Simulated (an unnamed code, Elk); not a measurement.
**Convergence of BeNi**

```xyz
2
Lattice="2.5870 0.0000 0.0000 0.0000 2.5870 0.0000 0.0000 0.0000 2.5870" Properties=species:S:1:pos:R:3 pbc="T T T"
Be    0.0000    0.0000    0.0000
Ni    1.2935    1.2935    1.2935
```

Atoms are numbered in the order listed.

The conventional cell has a = 2.587 Å, b = 2.587 Å, c = 2.587 Å, α = 90.00°, β = 90.00°, γ = 90.00°. Around Be (atom 1) lie 8 Ni at 2.24 Å. Ni (atom 2) has 8 Be at 2.24 Å as nearest neighbours.

Structure from Materials Project entry mp-1033 (possibly hypothetical), not relaxed further.

Spin polarisation is left out, and whether a magnetic state lies lower isn't shown here.

Sphere radii of the base run: Be 1.66, Ni 2.22 bohr.

Level of theory: Elk 11.2.3 with local patches, DFT, PBE, all-electron APW+lo, Dirac cores, scalar-relativistic bands.

Settings: a Γ-centred 11×11×11 k mesh, Fermi–Dirac smearing of 0.0544 eV, R·Kmax = 8 on the mean sphere radius, lmax = 10, no spin polarisation; the unnamed code's LAPW agrees with Elk's plain run of this crystal in finding no gap (where the two part, Elk's levels and gaps are left out). One setting is then changed at a time.

```tsv
k mesh	free energy less the base's (meV/atom)	Be1 1s below the Fermi level (eV)	charge in the sphere of Be1 (e)	loops	basis size at Γ
11×11×11 (base)	0.0	99.57	2.701	16	176
8×8×8	-6.0	99.51	2.700	17	176
15×15×15	-1.1	99.56	2.700	16	176
```

Wall time with 2 atoms in the input: unnamed code, 10 s, on one thread (processor not recorded). Time covers all that its run computed. The unnamed code was a development build.
